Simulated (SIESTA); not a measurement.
AlAs:

```
CELL_PARAMETERS angstrom
0.00000 2.83040 2.83040
2.83040 0.00000 2.83040
2.83040 2.83040 0.00000
ATOMIC_POSITIONS crystal
As 0.75000 0.75000 0.75000
Al 0.00000 0.00000 0.00000
```

Program: SIESTA 5.4.2. Alike in all runs: task band structure; cell as given; smearing fermi-dirac 0.05 eV; grid cutoff 500 Ry; energy shift 0.003 Ry. Hardware: 1 thread of AMD EPYC 9R45 96-Core Processor (Zen 5) (shared host).

Question: Order these runs on this cell by their wall time, lowest first.
A. level PBE; potentials or basis PseudoDojo 0.4 standard (PBE files, fully relativistic), DZP (energy shift 0.003 Ry; two zetas on semicore shells); spin non-collinear, zero start, SOC; k mesh 6 × 6 × 6
B. level PBE; potentials or basis PseudoDojo 0.4 standard (PBE files), DZ (energy shift 0.003 Ry; two zetas on semicore shells); spin off; k mesh 8 × 8 × 8
C. level LDA; potentials or basis PseudoDojo 0.4 standard (LDA files), DZP (energy shift 0.003 Ry; two zetas on semicore shells); spin off; k mesh 8 × 8 × 8

Answer: B (12 s), C (31 s), A (73 s).

Caveats: the basis has no polarisation orbitals (some runs).
